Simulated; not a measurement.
Computed with DFT PBE, scalar-relativistic, plane waves, PAW. Settings: cutoff 420 eV, Γ-centred meshes no coarser than 0.19 Å⁻¹ for metals and 0.3 Å⁻¹ for insulators (2π included), Gaussian smearing.

Temperature and zero-point effects are left out. Larger cells and other orderings weren't all tried, so the list isn't exhaustive. The k mesh leaves about 4 meV/atom of noise in metals. Spin–orbit coupling is left out. No run is spin-polarised.

Q: Which is lower for Cr3Os, the A15 or the Cu3Au (L1_2) structure, and by how much?

A: The A15 structure, by 187 meV/atom. It takes 12.5 Å³/atom against 12.5.

Run times: 4 of the runs behind this (PBE cell relaxation) needed 10 to 80 s of wall time each, on one thread of various Arm Neoverse and Intel Xeon processors (where recorded). Some shared hosts; development build.
